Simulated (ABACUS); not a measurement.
Runs of ABACUS 3.10.1 on NaCl. Symmetry: Fm-3m, No. 225, cubic system. Conventional cell: a = 5.588 Å, b = 5.588 Å, c = 5.588 Å, α = 90.00°, β = 90.00°, γ = 90.00°. Around Cl (site symmetry m-3m) lie 6 Na at 2.79 Å. Na (site symmetry m-3m) is surrounded by 6 Cl at 2.79 Å. The cell is a database's computed one.

| task | level | potentials or basis | cell | k mesh | cutoff (eV) | max steps of the relaxation | force threshold | optimiser | stress threshold | SCF threshold on the density | gap on the mesh (eV) | pressure (GPa) | relaxed volume (Å³/atom) |
| --- | --- | --- | --- | --- | --- | --- | --- | --- | --- | --- | --- | --- | --- |
| relaxation of cell and atoms | SCAN | SG15 ONCV 1.2 PBE, DZP LCAO (the cutoffs set its grid) | relaxed | 6 × 6 × 6 | 1361 | 60 | 0.01 eV/Å | cg | 0.5 kbar | 1e-07 | - | 0.0 | 22.04 |
| single point | PBEsol | PseudoDojo NC SR 0.5 PBE stringent, DZP LCAO (the cutoffs set its grid) | as given | 7 × 7 × 7 | 1361 | - | - | - | - | 1e-07 | (a) | 0.3 | - |
| single point | SCAN | SG15 ONCV 1.2 PBE, DZP LCAO (the cutoffs set its grid) | as given | 6 × 6 × 6 | 1361 | - | - | - | - | 1e-07 | 5.92 | 0.3 | - |
| relaxation of cell and atoms | PBEsol | PseudoDojo NC SR 0.5 PBE stringent, DZP LCAO (the cutoffs set its grid) | relaxed | 7 × 7 × 7 | 1361 | 60 | 0.02 eV/Å | cg | 0.5 kbar | 1e-07 | - | 0.0 | 22.06 |
| single point | MS2 | SG15 ONCV 1.2 PBE, plane waves | as given | 5 × 5 × 5 | 1401 | - | - | - | - | 1e-08 | 6.22 | 104.5 | - |

Alike in all rows: no spin polarisation; smearing fermi-dirac 0.05 eV.

**Question.** Estimate the missing entries.

**Answer.** (a) 5.24.

Caveats: the potentials were made for another functional, which shifts forces and pressure; the atomic orbitals were generated for these runs and aren't a published set (some runs); the basis of atomic orbitals isn't converged, which shifts pressures, moduli and gaps (some runs); the pressure on the cell as given is tens of GPa (some runs).

Wall-clock times with 2 atoms in the input: PBEsol band structure, 4.9 s; MS2 band structure, 13 s; PBEsol cell relaxation, 15 s; SCAN band structure, 18 s; SCAN cell relaxation, 55 s. They ran on 4 MPI ranks of various AMD EPYC and Intel Xeon processors. Launch command of the longest: `OMP_NUM_THREADS=1 mpirun -np 4 abacus > log`. This isn't a like-for-like benchmark. The hosts were shared, so the times are rough.
